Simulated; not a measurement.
# TiPt: stress in a strained cell

TiPt is deformed so: zz strain of +2 %. What stress and forces result, by LAPW, PAW and all-electron datasets made for the crystal?

Computed with an electronic-structure code (DFT PBEsol, scalar-relativistic, unless a step's input says otherwise).

## Step 1: The system as given

It takes space group Pm-3m (No. 221, cubic). Conventional cell: a = 3.192 Å, b = 3.192 Å, c = 3.192 Å, α = 90.00°, β = 90.00°, γ = 90.00°. Around Ti (site symmetry m-3m) lie 8 Pt at 2.76 Å. Around Pt (site symmetry m-3m) lie 8 Ti at 2.76 Å.

Coordinates:

```cif
data_structure
_symmetry_space_group_name_H-M 'Pm-3m'
_symmetry_Int_Tables_number 221
_cell_length_a 3.1920
_cell_length_b 3.1920
_cell_length_c 3.1920
_cell_angle_alpha 90.000
_cell_angle_beta 90.000
_cell_angle_gamma 90.000
_cell_volume 32.52
loop_
_atom_site_label
_atom_site_type_symbol
_atom_site_symmetry_multiplicity
_atom_site_Wyckoff_symbol
_atom_site_fract_x
_atom_site_fract_y
_atom_site_fract_z
_atom_site_occupancy
Ti1 Ti 1 b 0.50000 0.50000 0.50000 1
Pt1 Pt 1 a 0.00000 0.00000 0.00000 1
```

The file gives the conventional cell by its symmetry; the runs use the cell typed in the input.

Atoms are numbered in the order of the input: Ti1, Pt2.

## Step 2: The deformed structure

Space group Pm-3m before, P4/mmm after.

## Step 3: LAPW, all electrons

input.yaml reads:

```yaml
crystal:
  lattice:
    - [3.192, 0.0, 0.0]
    - [0.0, 3.192, 0.0]
    - [0.0, 0.0, 3.25584]
  atoms:
    - { symbol: Ti, position: [0.5, 0.5, 0.5] }
    - { symbol: Pt, position: [0.0, 0.0, 0.0] }
kpoints:
  mp_grid: { grid: [10, 10, 10] }
  band_path:
    path:
      - [0.0, 0.0, 0.0]
      - [0.0, 0.5, 0.0]
      - [0.5, 0.5, 0.0]
      - [0.0, 0.0, 0.0]
      - [0.0, 0.0, 0.5]
      - [0.0, 0.5, 0.5]
      - [0.5, 0.5, 0.5]
      - [0.0, 0.0, 0.5]
      - [0.0, 0.5, 0.0]
    npoints: 5
scf:
  occupations: { method: fermi_dirac, width: 0.05 }
hamiltonian:
  xc: pbesol
  pseudopotentials: { kind: all_electron, lapw: { basis_error: 0.0005 } }
output:
  forces: true
  stress: true
  eigenvalues: true
```

Run with:

```sh
$ dft run input.yaml --threads 1 --pin off --max-ram 3072MiB --backend cpu --events-out ev --progress --plain --runs-dir out
```

Output, cut to the lines that bear on the results:

```text
LAPW: plane waves up to 8.412 Å⁻¹, error target 5.0e-4 eV per atom; small_component_spin mean_spin; Ti in spheres of 1.352 Å, 12 of its electrons in bands, Dirac shells []; Pt in spheres of 1.431 Å, 42 of its electrons in bands, Dirac shells []
[...]
Pseudopotentials: kind: all_electron
Pseudopotential: Ti, LAPW, valence charge 12, Koelling and Harmon's equation, gaussian nucleus
Pseudopotential: Pt, LAPW, valence charge 42, Koelling and Harmon's equation, gaussian nucleus
Functional definition: PBEsol
[...]
Crystal: 2 atoms, lattice volume = 33.173 Å³
Basis set: ecut = 269.58334502392523 eV, 341 PW (Γ), exchange–correlation at level 2
Bands: 33, of which v1, the nominal top of the filled ones, is band 27 counted from 1 (26 counted from 0)
Symmetry: 16 space group operations
Space group: P4/mmm (ITA 123), of the structure as read, at distance tolerance 3.2e-5 Å
k-points: 126 of 1000
[...]
SCF iter   1: F=—  HF=-524028.268649 eV  |F-HF|=—  |Δ(HF+E_count)|=         —  Δρ=4.65e-2  dr2=8.89e-1  ethr=1.64e-3  ⟨swp⟩=2.0  Hψ=26850  notcnv=0
[...]
the basis was enlarged: its passes take 380.6 KiB over the memory plan, 1 of 1 planned eigensolver slots
[...]
SCF iter  11: F=-524027.216803 eV  HF=-524027.216803 eV  |F-HF|=2.92e-8  |Δ(HF+E_count)|=   4.20e-8  Δρ=4.21e-6  dr2=5.49e-9  ethr=3.93e-10  ⟨swp⟩=2.0  Hψ=12384  notcnv=0
[...]
NSCF: frozen V_eff on 41 k-points
SCF converged after 11 iterations
Free energy (F): -524027.216803 eV
[...]
E sigma→0 (E₀):  -524027.205720 eV
Entropy (-TS):   -0.022168 eV (-11.084 meV/atom)
Fermi energy:    20.447708 eV
[...]
--- Forces (eV/Å), atoms counted from 1 ---
  atom   1  Ti    -0.00000000     0.00000000     0.00000000
  atom   2  Pt    -0.00000000    -0.00000000     0.00000000
[...]
--- Stress (GPa, compression-positive) ---
      -11.837514       0.000000       0.000000
        0.000000     -11.837514       0.000000
        0.000000       0.000000     -11.961481
  P = ⅓ Tr σ = -11.8788 GPa (-118.788 kbar)
--- Band table (eV; the first three rows and the last of 126) ---
[...]
```

It took 49 s on 1 thread of Arm Neoverse V2, shared host; peak memory 0.6 GiB.

In short: pressure -11.88 GPa; no gap.

## Step 4: PAW with frozen cores

input.yaml reads:

```yaml
crystal:
  lattice:
    - [3.192, 0.0, 0.0]
    - [0.0, 3.192, 0.0]
    - [0.0, 0.0, 3.25584]
  atoms:
    - { symbol: Ti, position: [0.5, 0.5, 0.5] }
    - { symbol: Pt, position: [0.0, 0.0, 0.0] }
kpoints:
  mp_grid: { grid: [10, 10, 10] }
scf:
  occupations: { method: fermi_dirac, width: 0.05 }
hamiltonian:
  xc: pbesol
  pseudopotentials: { kind: paw }
output:
  forces: true
  stress: true
  eigenvalues: true
  efg: { contact_densities: true }
```

Run with:

```sh
$ dft run input.yaml --threads 1 --pin off --max-ram 3072MiB --backend cpu --events-out ev --progress --plain --runs-dir out
```

Output, cut to the lines that bear on the results:

```text
Pt: output.efg is read without spin–orbit coupling, which moves field gradients at and beside such atoms by some per cent and up to a factor of two; PAW files take it under magnetization.noncollinear and magnetization.spin_orbit
[...]
Pseudopotentials: kind: paw
Pseudopotential: Ti, paw, valence charge 12, recommended cutoff 420 eV (normal)
Pseudopotential: Pt, paw, valence charge 18, recommended cutoff 420 eV (normal)
[... 1 set-up line as earlier in the session ...]
[...]
Crystal: 2 atoms, lattice volume = 33.173 Å³
Basis set: ecut = 420 eV, 643 PW (Γ), exchange–correlation on 48×48×48 points (8 copies of the dense FFT grid, shifted against one another)
Bands: 19, of which v1, the nominal top of the filled ones, is band 15 counted from 1 (14 counted from 0)
[... 2 set-up lines as earlier in the session ...]
k-points: 126 of 1000
[...]
  atom   1  Ti     0.00000000     0.00000000     0.00000000
  atom   2  Pt    -0.00000000    -0.00000000     0.00000000
[...]
--- Stress (GPa, compression-positive) ---
      -11.823080       0.000000       0.000000
        0.000000     -11.823080       0.000000
        0.000000       0.000000     -11.956834
  P = ⅓ Tr σ = -11.8677 GPa (-118.677 kbar)
--- PAW observables at the nuclei: V_zz in 10²¹ V/m², potentials from the cell's mean, atoms counted from 1 ---
  atom   1  Ti V_zz =    +0.161369   η = 0.0000   by run symmetry: allowed
            electrostatic potential = -2536.753523 V   contact ρ = 56641.159876 e/Å³
  atom   2  Pt V_zz =    +0.772824   η = 0.0000   by run symmetry: allowed
            electrostatic potential = -16120.603879 V   contact ρ = 12069543.931140 e/Å³
--- Band table (eV; the first three rows and the last of 126) ---
  k-point 0: bands = ["-80.9934", "-39.6935", "-35.1478", "-35.1399", "-35.1399", "-15.9692", "-15.9428", "-15.9428", "9.2447", "12.3400", "12.3501", "14.8272", "14.8272", "14.9471", "18.2775", "18.4223", "19.8732", "19.8842", "19.8842"]
[...]
```

It took 5.2 s on 1 thread of Arm Neoverse V2, shared host; peak memory 0.42 GiB.

Read from it: pressure -11.87 GPa; no gap; Vzz Ti1 0.16 (η = 0.00), Pt2 0.77 (η = 0.00) (10²¹ V/m²).

## Step 5: All-electron PAW on datasets made for the crystal

Changes to input.yaml since step 4:

```diff
@@ -14,3 +14,3 @@
   xc: pbesol
-  pseudopotentials: { kind: paw }
+  pseudopotentials: { kind: all_electron, datasets: crystal }
 output:
```

Run with:

```sh
$ dft run input.yaml --threads 1 --pin off --max-ram 3072MiB --backend cpu --events-out ev --progress --plain --runs-dir out
```

Output, cut to the lines that bear on the results:

```text
[...]
band count auto-derived: 13 (N_el = 14.0; filled up to band 7; 11 by the electrons, moments and atoms)
Pt: output.efg is read without spin–orbit coupling, which moves field gradients at and beside such atoms by some per cent and up to a factor of two; PAW files take it under magnetization.noncollinear and magnetization.spin_orbit
[...]
[... 1 set-up line as earlier in the session ...]
Pseudopotential: Ti, paw, valence charge 12, recommended cutoff 260 eV (normal), Koelling and Harmon's equation, gaussian nucleus
Pseudopotential: Pt, paw, valence charge 18, recommended cutoff 260 eV (normal), Koelling and Harmon's equation, gaussian nucleus
[... 1 set-up line as earlier in the session ...]
[...]
Crystal: 2 atoms, lattice volume = 33.173 Å³
Basis set: ecut = 260 eV, 313 PW (Γ), exchange–correlation on 36×36×36 points (8 copies of the dense FFT grid, shifted against one another)
[...]
  atom   1  Ti    -0.00000000     0.00000000     0.00000000
  atom   2  Pt    -0.00000000     0.00000000     0.00000000
[...]
--- Stress (GPa, compression-positive) ---
      -11.832108       0.000000       0.000000
        0.000000     -11.832108       0.000000
        0.000000       0.000000     -11.957739
  P = ⅓ Tr σ = -11.8740 GPa (-118.740 kbar)
  It holds what live shells' own plane waves past their cutoff add
--- PAW observables at the nuclei: V_zz in 10²¹ V/m², potentials from the cell's mean, atoms counted from 1 ---
  atom   1  Ti V_zz =    +0.171879   η = 0.0000   by run symmetry: allowed
            electrostatic potential = -2535.290526 V   contact ρ = 56688.097573 e/Å³
  atom   2  Pt V_zz =    +0.759633   η = 0.0000   by run symmetry: allowed
            electrostatic potential = -16117.755240 V   contact ρ = 12062409.620862 e/Å³
--- Band table (eV; the first three rows and the last of 126) ---
  k-point 0: bands = ["11.9568", "15.0531", "15.0631", "17.5421", "17.5421", "17.6619", "20.9921", "21.1370", "22.5870", "22.5981", "22.5981"]
[...]
```

Run time: 12 s. Hardware: 1 thread of Arm Neoverse V2, shared host; peak memory 0.55 GiB.

In short: pressure -11.87 GPa; no gap; Vzz Ti1 0.17 (η = 0.00), Pt2 0.76 (η = 0.00) (10²¹ V/m²).

## Step 6: Side by side

Stress (GPa, compression positive):

| method | xx | yy | zz | yz | xz | xy |
| --- | --- | --- | --- | --- | --- | --- |
| LAPW | -11.84 | -11.84 | -11.96 | 0.00 | 0.00 | 0.00 |
| PAW | -11.82 | -11.82 | -11.96 | 0.00 | 0.00 | 0.00 |
| crystal datasets | -11.83 | -11.83 | -11.96 | 0.00 | 0.00 | 0.00 |

| method | pressure (GPa) | Vzz Ti1 (10²¹ V/m²) | Vzz Pt2 (10²¹ V/m²) | SCF cycles, all passes |
| --- | --- | --- | --- | --- |
| LAPW | -11.88 | – | – | 11 |
| PAW | -11.87 | 0.16 | 0.77 | 6 |
| crystal datasets | -11.87 | 0.17 | 0.76 | 9 |

## Step 7: Outcome

```
                                 quantity                                                 value
                                 pressure  LAPW -11.88, PAW -11.87, crystal datasets -11.87 GPa
largest shear or deviatoric stress (LAPW)                                              0.08 GPa
```

In words: The largest part of the stress beyond the pressure is 0.08 GPa in size, in the zz component; the atoms are carried along and not relaxed. No run of the undeformed cell stands beside it, so the pressure holds what the given cell had before the change. PAW: stress within 0.01 GPa of LAPW. Crystal datasets: stress within 0.01 GPa of LAPW. Spin-orbit coupling is left out, though the cell holds Pt; in elements this heavy it can shift bands and gaps by tenths of an eV.
